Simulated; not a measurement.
Method: DFT PBE, scalar-relativistic, plane waves, PAW. All cells share a 420 eV cutoff and Γ-centred k meshes spaced at most about 0.3 Å⁻¹ (about 0.25 or finer for metals, 2π included). No spin polarisation.

Temperature and zero-point effects are left out.

Question: Order these relaxed structures of AlRh by energy, lowest first, with the energy over the lowest of them.
A.

```
CELL_PARAMETERS angstrom
3.94845 0.00000 0.00000
-1.97422 3.41946 0.00000
0.00000 0.00000 5.35120
ATOMIC_POSITIONS crystal
Al 0.33333 0.66667 0.87185
Al 0.66667 0.33333 0.12815
Rh 0.00000 0.00000 0.73147
Rh 0.00000 0.00000 0.26853
```

B.

```
CELL_PARAMETERS angstrom
3.00101 0.00000 0.00000
0.00000 3.00101 0.00000
0.00000 0.00000 3.00101
ATOMIC_POSITIONS crystal
Al 0.00000 0.00000 0.00000
Rh 0.50000 0.50000 0.50000
```

C.

```
CELL_PARAMETERS angstrom
2.94108 0.00000 0.00000
-1.47054 2.54705 0.00000
0.00000 0.00000 3.82244
ATOMIC_POSITIONS crystal
Al 0.00000 0.00000 0.00000
Rh 0.33333 0.66667 0.50000
```

Answer: B (0 meV/atom), C (289 meV/atom), A (994 meV/atom). Forms: B caesium chloride type, Pm-3m; C P-6m2; A P-3m1. Counting all near atoms (those within 1.25 times the shortest distance at each site; a plus sign parts nearer from farther groups): B has Al 8+6, Rh 8+6; C has Al 6+6, Rh 6+6; A has Al 3+3, Rh 4+1. Origin: A and C, invented; B, reached from a Materials Project cell, among other starts. Shaken at random and relaxed again, A falls into B, 0.99 eV/atom lower, so it is a saddle point or a shallow minimum.

Cells without such a test can be saddle points. Some candidate types were left out of the draw beforehand, so a known form may be missing.
